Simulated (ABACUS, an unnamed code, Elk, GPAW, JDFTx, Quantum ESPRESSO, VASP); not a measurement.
**One calculation of GaSb, 8 ways**

```
Sb Ga
1.0
     0.00000    3.05900    3.05900
     3.05900    0.00000    3.05900
     3.05900    3.05900    0.00000
Sb Ga
1 1
Cartesian
  4.5885 4.5885 4.5885
  0.0000 0.0000 0.0000
```

Alike in all runs: task equation of state; functional PBE; k mesh 8 × 8 × 8; occupations fermi-dirac, width 0.05 eV; no spin polarisation; no spin-orbit coupling.

| program and potentials | plane-wave cutoff (eV) | notes | equilibrium volume (Å³/atom) | bulk modulus (GPa) |
| --- | --- | --- | --- | --- |
| Quantum ESPRESSO, SSSP 1.3 efficiency PBE | 952 | - | 30.01 | 44.2 |
| VASP, PBE PAW files Ga_d, Sb, 520 eV | 520 | - | 30.05 | 44.3 |
| JDFTx, PseudoDojo-SR-PBE-0.5-standard | 1088 | - | 30.04 | 44.4 |
| Elk, all-electron APW+lo, large basis | - | - | 30.01 | 44.7 |
| ABACUS, PseudoDojo NC SR 0.4.1 PBE standard, plane waves | 1102 | - | 30.04 | 44.4 |
| unnamed code, all-electron LAPW, scalar-relativistic | - | - | 30.01 | 44.3 |
| GPAW, GPAW PAW data sets (gpaw-data 1.2.1) | 600 | - | 30.00 | 44.9 |
| unnamed code, unnamed-code PAW (earlier soft set) | 420 | - | 30.01 | 44.3 |

The equilibrium volume spans 30.00 (GPAW, GPAW PAW data sets (gpaw-data 1.2.1)) to 30.05 Å³/atom (VASP, PBE PAW files Ga_d, Sb, 520 eV), with all-electron results at 30.01. The bulk modulus spans 44.2 (Quantum ESPRESSO, SSSP 1.3 efficiency PBE) to 44.9 GPa (GPAW, GPAW PAW data sets (gpaw-data 1.2.1)), with all-electron results at 44.3 to 44.7.

Differences between rows come from potentials, basis sets and numerical settings, since the functional is the same but for its coding. Runs on potential files found faulty are left out.

The eight runs agree closely on the equilibrium volume, and the two all-electron codes coincide at 30.01 Å³/atom, so the pseudised cores cost almost nothing here. The bulk modulus scatters more in relative terms, as expected for a quantity that depends on the curvature of the energy curve. The all-electron values themselves differ, at 44.3 and 44.7 GPa, so they cannot rank the potentials by stiffness. JDFTx and ABACUS, both with PseudoDojo potentials, give identical results, which suggests that the potentials matter more than the code for the small remaining offsets in volume.

The shared result is nevertheless too large in volume and clearly too soft compared with experiment. This is the familiar PBE underbinding of semiconductors with heavy atoms: the gradient correction favours the more inhomogeneous density of a stretched lattice, and the covalent Ga–Sb bonds lose stiffness as they lengthen. Agreement between the programs therefore establishes numerical precision for this functional, not accuracy for the real crystal.

Wall time of the runs with 2 atoms in the input: PBE equation of state in the unnamed code (2 runs), 14 s to 2.1 min each on one thread. Each time covers all that its run computed. The hosts were shared, and the unnamed code was a development build. Quantum ESPRESSO was version 7.5.
